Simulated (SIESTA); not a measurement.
Crystal: ErSi2Ni2.

```
CELL_PARAMETERS angstrom
-1.97155 1.97155 4.77150
1.97155 -1.97155 4.77150
1.97155 1.97155 -4.77150
ATOMIC_POSITIONS crystal
Er 0.00000 0.00000 0.00000
Ni 0.25000 0.75000 0.50000
Ni 0.75000 0.25000 0.50000
Si 0.62550 0.62550 0.00000
Si 0.37450 0.37450 0.00000
```

```yaml
Program: SIESTA 5.4.2
Task: single point
Functional: PBEsol
Potentials_or_basis: PseudoDojo 0.4 standard with PseudoDojo 3+ lanthanides (4f in the core) (PBE and PBEsol files)
Basis: DZP (energy shift 0.003 Ry; two zetas on semicore shells)
Grid_cutoff: 800 Ry
Energy_shift: 0.003 Ry
k_mesh: 10 × 10 × 10
Occupations: fermi-dirac, width 0.05 eV
Spin: collinear spin, ferromagnetic start
Starting_moments: "[3.0, 1.0, 1.0, 0.0, 0.0] μB"
```

On this cell: pressure -5.2 GPa; largest force 0.156 eV/Å; net moment 0.00 μB per cell; band gap on the k mesh none (metal or under the smearing width).

The same run follows on a disturbed copy (atoms moved at random, drawn with an rms of 0.05 Å):

```xyz
5
Lattice="-1.9715 1.9715 4.7715 1.9715 -1.9715 4.7715 1.9715 1.9715 -4.7715" Properties=species:S:1:pos:R:3 pbc="T T T"
Er    0.0415   -0.1172    0.0310
Ni    1.9613   -0.0026    2.3430
Ni    0.0159    1.9978    2.4048
Si   -0.0584   -0.0425    5.9972
Si   -0.0382   -0.0098    3.5641
```

Problem. What does the disturbed cell give?

Solution. The energy (extrapolated to zero smearing) moves by +20.9 meV/atom; pressure -4.2 GPa; largest force 0.915 eV/Å; net moment 0.00 μB per cell; band gap on the k mesh none (metal or under the smearing width).

Forces on the atoms (eV/Å):
```
Er  -0.509  0.612 -0.208
Ni  -0.136 -0.389  0.465
Ni  -0.575 -0.409  0.034
Si   0.836  0.184 -0.322
Si   0.382  0.002  0.033
```

Stress tensor (GPa, compression positive):
```
-4.94 -0.53 -0.64
-0.53 -3.47 -0.11
-0.64 -0.11 -4.25
```

Caveats: the magnetic or orbital state may not be the lowest; the potentials were made for another functional, which shifts forces and pressure; short orbitals over semicore shells can move pressures by several GPa; spin-orbit coupling is left out, which moves the levels of the heavy elements; the 4f electrons are frozen in the core as for a trivalent ion, so they carry no moment and show no levels; the basis of atomic orbitals isn't converged, which shifts pressures, moduli and gaps.

Two timed runs behind this (PBEsol single point; inputs of 5 atoms) took 12 min of wall time each, on one thread of Arm Neoverse V1. Launch command of the longer: `siesta < ErSi2Ni2.fdf > ErSi2Ni2.out 2>&1`. The hosts were shared, so the times are rough.
